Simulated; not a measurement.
input.yaml

```yaml
crystal:
  lattice:
    - [5.275, 0.0, 0.0]
    - [-2.6375, 4.568284005, 0.0]
    - [0.0, 0.0, 4.234]
  atoms:
    - { symbol: Ni, position: [0.833, 0.666, 0.25], spin: 2.0 }
    - { symbol: Ni, position: [0.167, 0.833, 0.75], spin: 2.0 }
    - { symbol: Ni, position: [0.334, 0.167, 0.25], spin: 2.0 }
    - { symbol: Ni, position: [0.167, 0.334, 0.75], spin: 2.0 }
    - { symbol: Ni, position: [0.833, 0.167, 0.25], spin: 2.0 }
    - { symbol: Ni, position: [0.666, 0.833, 0.75], spin: 2.0 }
    - { symbol: Sn, position: [0.3333333333, 0.6666666667, 0.25] }
    - { symbol: Sn, position: [0.6666666667, 0.3333333333, 0.75] }
basis:
  ecutwfc: 500
kpoints:
  mp_grid: { grid: [6, 6, 4] }
hamiltonian:
  xc: r2scan
scf:
  occupations: { method: gaussian, width: 0.1 }
  lower_state_search: "off"
output:
  forces: true
  stress: true
  eigenvalues: true
  populations: true
magnetization:
  spin_polarized: true
```

Run as
```bash
dft run input.yaml --threads 2 --pin off --max-ram 5120MiB --backend cpu --events-out ev --progress --plain --runs-dir out
```

These are results of DFT r2SCAN, scalar-relativistic, plane waves, PAW, not measurements.

Abridged output:

```
Pseudopotentials: kind: paw
Pseudopotential: Ni, paw, valence charge 18, recommended cutoff 500 eV (meta_gga)
Pseudopotential: Sn, paw, valence charge 14, recommended cutoff 500 eV (meta_gga)
Functional definition: r2SCAN
Crystal: 8 atoms, lattice volume = 102.030 Å³
Basis set: ecut = 500 eV, 2619 PW (Γ), exchange–correlation on 160×160×128 points (64 copies of the dense FFT grid, shifted against one another)
Bands: 89, of which v1, the nominal top of the filled ones, is band 68 counted from 1 (67 counted from 0)
Symmetry: 24 space group operations
Space group: P63/mmc (ITA 194), of the structure as read, at distance tolerance 4.7e-5 Å
Magnetic group: BNS 194.263 (UNI 1493), of the structure as read, at distance tolerance 4.7e-5 Å
k-points: 21 of 144
Initial density: superposition of atomic densities (chi_scale 0.1, normalization cell)
Starting moments: Σ|m| = 12 μB on 6 of 8 sites
Initial wavefunctions: pseudopotential atomic-orbital guess
Functional: x = r2scan, c = r2scan; τ floored in thin density (d = 2e-4 eV/Å³)
SCF iter   1: F=-47140.434852 eV  HF=-47147.940518 eV  |F-HF|=7.51e0  |Δ(HF+E_count)|=         —  Δρ=1.97e-1 (↑7.93e-2 ↓1.97e-1) dr2=1.37e1  dr2_τ=2.06e-1  dr2_m=1.72e1  M=3.444 μB ∫|m|=4.777 μB  β_m=0.30  ethr=3.10e-3  ⟨swp⟩=5.5  Hψ=13747  notcnv=0  defer=47
spin=Collinear: Kerker preconditioning applied to the charge; magnetization (m = ρ↑ − ρ↓) channel mixes plain (no charge-response kernel on spin).
SCF iter   2: F=-47148.219206 eV  HF=-47146.954413 eV  |F-HF|=1.26e0  |Δ(HF+E_count)|=   9.86e-1  Δρ=1.20e-1 (↑1.09e-1 ↓1.20e-1) dr2=1.41e0  dr2_τ=4.46e-2  dr2_m=1.21e1  M=4.864 μB ∫|m|=5.821 μB  β_m=0.51  ethr=3.10e-3  ⟨swp⟩=3.0  Hψ=6318  notcnv=0  defer=501
Mixer restart at iter 2: flushing history
spin-set hold released at iteration 2 (the charge has settled, or the pull on large starting moments outlasts its swing): the magnetisation degrees of freedom join the quasi-Newton model from the next iteration; the mixer history was flushed
SCF iter   3: F=-47148.367441 eV  HF=-47147.758026 eV  |F-HF|=6.09e-1  |Δ(HF+E_count)|=   8.04e-1  Δρ=8.59e-2 (↑6.08e-2 ↓8.59e-2) dr2=1.72e0  dr2_τ=2.25e-2  dr2_m=4.90e0  M=3.854 μB ∫|m|=5.215 μB  β_m=1.20  ethr=1.04e-3  ⟨swp⟩=2.1  Hψ=6413  notcnv=0  defer=497  κ⁻¹=1.0e0(r=1)
SCF iter   4: F=-47149.230602 eV  HF=-47146.911862 eV  |F-HF|=2.32e0  |Δ(HF+E_count)|=   8.46e-1  Δρ=1.18e-2 (↑9.93e-3 ↓1.18e-2) dr2=3.98e-1  dr2_τ=2.31e-3  dr2_m=5.18e-2  M=2.942 μB ∫|m|=4.423 μB  β_m=1.20  ethr=1.04e-3  ⟨swp⟩=2.5  Hψ=6797  notcnv=0  defer=497  κ⁻¹=5.9e-2(r=2)
SCF iter   5: F=-47149.294052 eV  HF=-47148.486225 eV  |F-HF|=8.08e-1  |Δ(HF+E_count)|=    1.57e0  Δρ=1.41e-2 (↑8.46e-3 ↓1.41e-2) dr2=4.16e-1  dr2_τ=3.46e-4  dr2_m=7.78e-2  M=2.835 μB ∫|m|=4.069 μB  β_m=1.20  ethr=2.92e-4  ⟨swp⟩=2.1  Hψ=7720  notcnv=0  defer=523  κ⁻¹=3.1e-3(r=3)
SCF iter   6: F=-47149.746149 eV  HF=-47149.694107 eV  |F-HF|=5.20e-2  |Δ(HF+E_count)|=    1.21e0  Δρ=2.03e-2 (↑2.03e-2 ↓1.27e-2) dr2=5.05e-2  dr2_τ=1.24e-3  dr2_m=2.42e-1  M=1.465 μB ∫|m|=2.119 μB  β_m=1.20  ethr=2.92e-4  ⟨swp⟩=2.9  Hψ=6868  notcnv=0  defer=523  κ⁻¹=4.8e-4(r=4)
SCF iter   7: F=-47149.777764 eV  HF=-47149.734110 eV  |F-HF|=4.37e-2  |Δ(HF+E_count)|=   4.00e-2  Δρ=1.17e-2 (↑1.17e-2 ↓4.29e-3) dr2=6.86e-2  dr2_τ=4.03e-4  dr2_m=3.69e-2  M=1.028 μB ∫|m|=1.630 μB  β_m=0.77  ethr=3.71e-5  ⟨swp⟩=2.1  Hψ=6829  notcnv=0  defer=521  κ⁻¹=3.1e-4(r=5)
SCF iter   8: F=-47149.829027 eV  HF=-47149.712494 eV  |F-HF|=1.17e-1  |Δ(HF+E_count)|=   2.16e-2  Δρ=3.67e-3 (↑2.77e-3 ↓3.67e-3) dr2=1.32e-2  dr2_τ=1.43e-4  dr2_m=1.12e-3  M=0.712 μB ∫|m|=1.227 μB  β_m=1.20  ethr=3.71e-5  ⟨swp⟩=2.0  Hψ=5776  notcnv=0  defer=521  κ⁻¹=1.3e-4(r=6)
SCF iter   9: F=-47149.868231 eV  HF=-47149.821785 eV  |F-HF|=4.64e-2  |Δ(HF+E_count)|=   1.09e-1  Δρ=1.23e-3 (↑9.95e-4 ↓1.23e-3) dr2=1.02e-3  dr2_τ=3.11e-5  dr2_m=3.43e-4  M=0.369 μB ∫|m|=0.629 μB  β_m=1.20  ethr=9.70e-6  ⟨swp⟩=2.1  Hψ=6859  notcnv=0  defer=516  κ⁻¹=4.1e-5(r=7)
SCF iter  10: F=-47149.875768 eV  HF=-47149.858671 eV  |F-HF|=1.71e-2  |Δ(HF+E_count)|=   3.69e-2  Δρ=2.34e-3 (↑5.08e-4 ↓2.34e-3) dr2=2.56e-3  dr2_τ=8.49e-6  dr2_m=1.63e-3  M=0.283 μB ∫|m|=0.469 μB  β_m=1.20  ethr=7.54e-7  ⟨swp⟩=2.4  Hψ=6496  notcnv=0  defer=516  κ⁻¹=2.1e-5(r=8)
   ...
SCF iter  17: F=-47149.884699 eV  HF=-47149.884585 eV  |F-HF|=1.14e-4  |Δ(HF+E_count)|=   4.82e-4  Δρ=8.95e-5 (↑8.95e-5 ↓5.53e-5) dr2=1.33e-6  dr2_τ=1.28e-8  dr2_m=4.59e-6  M=0.021 μB ∫|m|=0.033 μB  β_m=1.20  ethr=3.96e-9  ⟨swp⟩=3.0  Hψ=8517  notcnv=0  defer=518  κ⁻¹=6.7e-6(r=8)
SCF iter  18: F=-47149.884735 eV  HF=-47149.884711 eV  |F-HF|=2.43e-5  |Δ(HF+E_count)|=   1.26e-4  Δρ=4.80e-5 (↑3.36e-5 ↓4.80e-5) dr2=2.17e-7  dr2_τ=4.39e-9  dr2_m=1.47e-6  M=0.010 μB ∫|m|=0.016 μB  β_m=1.20  ethr=9.77e-10  ⟨swp⟩=3.0  Hψ=8665  notcnv=0  defer=518  κ⁻¹=3.9e-5(r=8)
SCF iter  19: F=-47149.884741 eV  HF=-47149.884728 eV  |F-HF|=1.31e-5  |Δ(HF+E_count)|=   1.64e-5  Δρ=2.88e-5 (↑2.88e-5 ↓2.11e-5) dr2=6.88e-8  dr2_τ=2.02e-9  dr2_m=5.54e-7  M=0.007 μB ∫|m|=0.011 μB  β_m=1.20  ethr=7.35e-11  ⟨swp⟩=11.9  Hψ=22823  notcnv=0  κ⁻¹=1.2e-5(r=8)
SCF iter  20: F=-47149.884745 eV  HF=-47149.884743 eV  |F-HF|=2.27e-6  |Δ(HF+E_count)|=   1.55e-5  Δρ=1.11e-5 (↑1.11e-5 ↓8.86e-6) dr2=1.48e-8  dr2_τ=4.70e-10  dr2_m=8.46e-8  M=0.003 μB ∫|m|=0.004 μB  β_m=1.18  ethr=5.06e-11  ⟨swp⟩=6.3  Hψ=17596  notcnv=0  κ⁻¹=8.6e-6(r=8)
SCF iter  21: F=-47149.884746 eV  HF=-47149.884746 eV  |F-HF|=3.43e-7  |Δ(HF+E_count)|=   2.86e-6  Δρ=3.37e-6 (↑3.37e-6 ↓1.99e-6) dr2=6.52e-9  dr2_τ=9.50e-11  dr2_m=3.40e-9  M=0.000 μB ∫|m|=0.001 μB  β_m=1.20  ethr=1.09e-11  ⟨swp⟩=6.0  Hψ=16532  notcnv=0  κ⁻¹=4.0e-6(r=8)
SCF iter  22: F=-47149.884746 eV  HF=-47149.884746 eV  |F-HF|=2.90e-7  |Δ(HF+E_count)|=   5.12e-8  Δρ=3.78e-6 (↑3.78e-6 ↓2.40e-6) dr2=3.81e-9  dr2_τ=4.95e-11  dr2_m=7.83e-9  M=0.001 μB ∫|m|=0.001 μB  β_m=1.20  ethr=4.79e-12  ⟨swp⟩=4.0  Hψ=11805  notcnv=0  κ⁻¹=2.7e-5(r=8)
SCF iter  23: F=-47149.884746 eV  HF=-47149.884746 eV  |F-HF|=5.36e-8  |Δ(HF+E_count)|=   3.56e-7  Δρ=1.62e-6 (↑1.62e-6 ↓1.53e-6) dr2=3.50e-9  dr2_τ=2.55e-11  dr2_m=5.93e-10  M=0.000 μB ∫|m|=0.000 μB  β_m=1.18  ethr=2.80e-12  ⟨swp⟩=4.6  Hψ=13226  notcnv=0  κ⁻¹=4.0e-6(r=8)
SCF iter  24: F=-47149.884746 eV  HF=-47149.884746 eV  |F-HF|=1.47e-8  |Δ(HF+E_count)|=   6.21e-8  Δρ=1.31e-6 (↑1.31e-6 ↓7.23e-7) dr2=1.11e-9  dr2_τ=7.23e-12  dr2_m=3.77e-10  M= 0.000 μB ∫|m|=0.000 μB  β_m=1.20  ethr=2.57e-12  ⟨swp⟩=2.1  Hψ=13843  notcnv=0  κ⁻¹=7.7e-6(r=8)
SCF iter  25: F=-47149.884746 eV  HF=-47149.884746 eV  |F-HF|=3.38e-9  |Δ(HF+E_count)|=   1.25e-8  Δρ=5.74e-7 (↑5.74e-7 ↓3.91e-7) dr2=7.85e-11  dr2_τ=1.45e-12  dr2_m=1.79e-10  M=0.000 μB ∫|m|=0.000 μB  β_m=1.20  ethr=1.00e-12  ⟨swp⟩=2.0  Hψ=11975  notcnv=0  κ⁻¹=3.4e-6(r=8)
SCF iter  26: F=-47149.884746 eV  HF=-47149.884746 eV  |F-HF|=3.78e-10  |Δ(HF+E_count)|=   4.59e-9  Δρ=1.99e-7 (↑1.99e-7 ↓1.64e-7) dr2=3.55e-11  dr2_τ=8.45e-13  dr2_m=4.24e-12  M=0.000 μB ∫|m|=0.000 μB  ethr=1.00e-12  ⟨swp⟩=2.0  Hψ=10330  notcnv=0
WARN: the starting moments were not kept: the SCF closed with an absolute magnetisation of 2.8e-5 μB, where they sum to 12 μB in size (6 sites). That is at most 0.1 of that sum. Measured as dr2_m measures the in/out step, that magnetisation stands 2.2e-10 eV from none, at or under the dr2_threshold of 1.0e-7 eV: it is no larger than a step whose dr2_m would equal this threshold. The system may hold no moment; this SCF shows only that its start led to no more than that. To try another start: raise the starting moments (crystal.atoms[].spin, magnetization.per_species, magnetization.initial_magnetization, or on a non-collinear deck that types none of these the spinor_matrix: blocks that start i ...
SCF 1 converged in 26 iterations: F = -47149.884746 eV  dr2 = 3.55e-11
this state was not tested for a lower state beside it, because the mixer in use, unlike msr1, does not test its closes by its own steps (another_mixer; see scf.mixing.algorithm and scf.lower_state_search)
SCF converged after 26 iterations
Magnetization: 0.0000 μB (68.0000 up, 68.0000 down)
Absolute magnetization: 0.0000 μB (∫|ρ↑−ρ↓|, with the PAW one-centre terms)
Spin contamination: 0.0000 ħ² per cell (⟨S²⟩ above its minimum at these occupations)
Per-site moments (μB) at R_I (Å): [(3.07812868e-6, 1.07497414), (3.07812868e-6, 1.07497414), (3.07812868e-6, 1.07497414), (3.07812868e-6, 1.07497414), (3.07812868e-6, 1.07497414), (3.07812868e-6, 1.07497414), (-1.09270560e-7, 1.07497414), (-1.09270560e-7, 1.07497414)]
Free energy (F): -47149.884746 eV
Harris-Foulkes:  -47149.884746 eV  (|F-HF|=3.78e-10)
Internal energy: -47149.863245 eV  (E = F + TS)
E sigma→0 (E₀):  -47149.873996 eV
Entropy (-TS):   -0.021502 eV (-2.688 meV/atom)
Fermi energy:    17.537705 eV
--- Per-component energies (eV) ---
  E_band       = -1861.681238
  E_kinetic    = 2086.456058
  E_local      = -23092.073525  (includes V_loc(G=0)·N_el)
  E_nonlocal   = 3810.516507
  E_hartree    = 10171.101866
  E_xc         = -1219.912076
  E_vxc        = -908.739861  (∫ρ·V_xc dr)
  E_paw        = -18224.807179  (= ΣΔE_a)
  E_vpaw       = -4165.131281  (= ΣTr[D̂ρ^β])
  E_aug_tail   = 0.001474  (compensation charges beyond the density's cutoff)
  E_vtau       = 65.085767  (kinetic-family band-sum trace: ∫τ·v_τ [+ j·A + Jᵃ·Aᵃ] dr)
  E_ewald      = -20680.816597
  E_core_change = -0.329772  (= ΣΔE_core)
  E_smearing   = -0.021502  (= −TS)
--- Forces (eV/Å), atoms counted from 1 ---
  atom   1  Ni     0.00000000     0.71840107     0.00000000
  atom   2  Ni    -0.62215357     0.35920053     0.00000000
  atom   3  Ni    -0.62215357    -0.35920053     0.00000000
  atom   4  Ni     0.00000000    -0.71840107     0.00000000
  atom   5  Ni     0.62215357    -0.35920053     0.00000000
  atom   6  Ni     0.62215357     0.35920053     0.00000000
  atom   7  Sn     0.00000000     0.00000000     0.00000000
  atom   8  Sn     0.00000000     0.00000000     0.00000000
--- Stress (GPa, compression-positive) ---
       -3.333594       0.000000       0.000000
        0.000000      -3.333594       0.000000
        0.000000       0.000000      -1.665318
  P = ⅓ Tr σ = -2.7775 GPa (-27.775 kbar)
--- Band table (eV; the first three rows and the last of 42) ---
  k-point 0 ↑: bands = ["-88.9229", "-88.9118", "-88.9118", "-88.9106", "-88.9058", "-88.9058", "-47.8990", "-47.8990", "-47.8979", "-47.8874", "-47.8874", "-47.8874", "-47.8727", "-47.8675", "-47.8660", "-47.8660", "-47.8393", "-47.8216", "-47.8216", "-47.8071", "-47.7987", "-47.7987", "-47.7958", "-47.7958", "-4.5260", "-4.5105", "-4.5105", "-4.5076", "-4.5076", "-4.4949", "-4.4949", "-4.4799", "-4.4402", "-4.4402", "5.6079", "9.8250", "13.0109", "13.0109", "13.3472", "13.3886", "13.3886", "13.9894", "13.9912", "14.5777", "14.5777", "14.8157", "14.8157", "14.9461", "15.2975", "15.3735", "15.5599", "15.7035", "15.7035", "15.8022", "15.8022", "16.3918", "16.3918", "16.4858", "16.4858", "16.6 ...
  k-point 1 ↑: bands = ["-88.9211", "-88.9124", "-88.9109", "-88.9109", "-88.9067", "-88.9067", "-47.9063", "-47.9063", "-47.8954", "-47.8954", "-47.8924", "-47.8869", "-47.8678", "-47.8627", "-47.8503", "-47.8503", "-47.8442", "-47.8215", "-47.8215", "-47.8181", "-47.7986", "-47.7986", "-47.7964", "-47.7964", "-4.5308", "-4.5308", "-4.5176", "-4.5176", "-4.5083", "-4.4754", "-4.4692", "-4.4692", "-4.4416", "-4.4416", "6.1562", "9.3599", "12.5060", "13.2491", "13.2931", "13.2931", "13.8239", "13.8239", "14.2251", "14.6694", "14.6694", "14.7178", "14.7178", "15.0042", "15.2140", "15.6514", "15.6514", "15.7701", "15.9353", "15.9353", "16.1550", "16.3400", "16.3400", "16.3548", "16.3548", "16.5 ...
  k-point 2 ↑: bands = ["-88.9167", "-88.9167", "-88.9088", "-88.9088", "-88.9088", "-88.9088", "-47.9066", "-47.9066", "-47.9066", "-47.9066", "-47.8871", "-47.8871", "-47.8560", "-47.8560", "-47.8431", "-47.8431", "-47.8299", "-47.8299", "-47.8299", "-47.8299", "-47.7977", "-47.7977", "-47.7977", "-47.7977", "-4.5337", "-4.5337", "-4.5337", "-4.5337", "-4.4808", "-4.4808", "-4.4489", "-4.4489", "-4.4489", "-4.4489", "7.6722", "7.6722", "12.4409", "12.4409", "13.9232", "13.9232", "13.9232", "13.9232", "14.8808", "14.8808", "14.8808", "14.8808", "14.9376", "14.9376", "15.4110", "15.4110", "15.6220", "15.6220", "15.6220", "15.6220", "16.2575", "16.2575", "16.2575", "16.2575", "16.3293", "16.3 ...
  k-point 20 ↓: bands = ["-88.9130", "-88.9130", "-88.9125", "-88.9125", "-88.9088", "-88.9088", "-47.9027", "-47.9027", "-47.8923", "-47.8923", "-47.8769", "-47.8769", "-47.8593", "-47.8593", "-47.8388", "-47.8388", "-47.8355", "-47.8355", "-47.8259", "-47.8259", "-47.8222", "-47.8222", "-47.8010", "-47.8010", "-4.5081", "-4.5081", "-4.4898", "-4.4898", "-4.4885", "-4.4885", "-4.4689", "-4.4689", "-4.4644", "-4.4644", "8.7488", "8.7488", "10.9013", "10.9013", "12.2357", "12.2357", "14.3445", "14.3445", "14.3645", "14.3645", "14.9447", "14.9447", "15.0013", "15.0013", "15.2196", "15.2196", "15.7132", "15.7132", "15.8705", "15.8705", "15.9190", "15.9190", "16.2803", "16.2803", "16.3242", "16. ...
--- Löwdin populations: 8 sites ---
  site symbol q [e]    m [muB]
     0     Ni     17.6669     0.0000
     1     Ni     17.6669     0.0000
     2     Ni     17.6669     0.0000
     3     Ni     17.6669     0.0000
     4     Ni     17.6669     0.0000
     5     Ni     17.6669     0.0000
     6     Sn     14.4213     0.0000
     7     Sn     14.4213     0.0000
  spilling = 0.008501 (of n_electrons = 136.000000)
```

The run converged.

Time: 79 s on 2 threads of Arm Neoverse V2, with other jobs on the host, peak memory 0.85 GiB.

The k mesh is coarse.